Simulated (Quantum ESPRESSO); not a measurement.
**ErAs under changes of volume**

One of the cells (23.541 Å³/atom); the others are scaled copies at fixed shape and fractional positions:

```
Er As
1.0
     0.00000    2.86600    2.86600
     2.86600    0.00000    2.86600
     2.86600    2.86600    0.00000
Er As
1 1
Direct
  0.00000 0.00000 0.00000
  0.50000 0.50000 0.50000
```

| Item | Value |
| --- | --- |
| Program | Quantum ESPRESSO 7.5 |
| Functional | PBE |
| Potentials or basis | SSSP 1.3 efficiency PBE |
| Cutoff | 748 eV |
| Density cutoff | 5987 eV |
| k mesh | 8 × 8 × 8 |
| Occupations | fermi-dirac, width 0.05 eV |
| Spin | collinear spin, ferromagnetic start |
| Starting moments | [3.0, 0.0] μB |

| volume (Å³/atom) | energy over the lowest point (meV/atom) | pressure (GPa) |
| --- | --- | --- |
| 22.129 | 54.77 | 8.0 |
| 22.600 | ? | ? |
| 23.070 | 19.09 | 4.4 |
| 23.541 | 8.55 | 2.9 |
| 24.012 | 2.31 | 1.4 |
| 24.483 | 0.00 | 0.1 |
| 24.954 | 1.24 | -0.9 |

Q: What does the run at 22.600 Å³/atom give?

A: Energy over the lowest point 34.35 meV/atom; pressure 6.1 GPa.

Worked out: A Birch-Murnaghan fit of order 3 (a polynomial in V^(-2/3)) to the other rows has its minimum at 24.55 Å³/atom with B0 = V·E''(V) = 62 GPa and B' = 3.9. It gives 34.32 meV/atom at 22.600 Å³/atom, against the run's 34.35, and -dE/dV = 6.0 GPa, against 6.1.

Energies are extrapolated to zero smearing.

Caveats: the magnetic or orbital state may not be the lowest; without U or exact exchange the f levels are misplaced, which can close gaps and shift moments and volumes.

Time and hardware: 7 timed runs behind this (PBE single point; inputs of 2 atoms) took 99 s to 2.3 min of wall time each (median 1.9 min), on 2 MPI ranks of Arm Neoverse V1. Launch command: `OMP_NUM_THREADS=1 mpirun -n 2 pw.x -nk 2 -in pw.in > pw.out`. The hosts were shared, so the times are rough.
